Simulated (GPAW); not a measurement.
The system is Au.

```xyz
1
Lattice="0.0000 2.0350 2.0350 2.0350 0.0000 2.0350 2.0350 2.0350 0.0000" Properties=species:S:1:pos:R:3 pbc="T T T"
Au    0.0000    0.0000    0.0000
```

* Program: GPAW 26.7.0
* Task: relaxation of cell and atoms
* Functional: BLYP
* Dispersion: D4
* Potentials or basis: PAW data sets generated in the run's folder for this functional
* Cutoff: 600 eV
* Basis: pw
* k mesh: 11 × 11 × 11
* Occupations: fermi-dirac, width 0.05 eV
* Spin: no spin polarisation

At the start: pressure 13.1 GPa; volume 16.85 Å³/atom.

Task: How do energy, volume and symmetry change on relaxing?

Result: Over 7 steps the energy falls by 48.9 meV/atom and the volume is 18.16 Å³/atom (+7.7 %); space group Fm-3m (No. 225, to 0.05 Å).

Step by step:
| step | energy change (eV) | largest force (eV/Å) | pressure (GPa) | volume (Å³) |
| --- | --- | --- | --- | --- |
| 1 | 0.0000 | 0.0000 | 13.09 | 16.85 |
| 2 | -0.0399 | 0.0000 | 5.08 | 17.57 |
| 3 | -0.0438 | 0.0000 | -3.39 | 18.62 |
| 4 | -0.0449 | 0.0000 | -3.03 | 18.56 |
| 5 | -0.0466 | 0.0000 | -2.32 | 18.46 |
| 6 | -0.0482 | 0.0000 | -1.32 | 18.32 |
| 7 | -0.0489 | 0.0000 | -0.12 | 18.16 |

Final structure:
```
CELL_PARAMETERS angstrom
0.00000 2.08615 2.08615
2.08615 0.00000 2.08615
2.08615 2.08615 0.00000
ATOMIC_POSITIONS crystal
Au 0.00000 0.00000 0.00000
```

Caveat: with this Au data set, volumes or pressures lay over 1.5 % or 2 GPa off other programs in two to four cells of ten; the real-space grid changes only in steps as the cell moves; pairwise dispersion overbinds metals, which lowers pressure and volume.

The BLYP+D4 cell relaxation behind this needed 57 s of wall time on one thread of Arm Neoverse V2. The host was shared, so the time is rough.
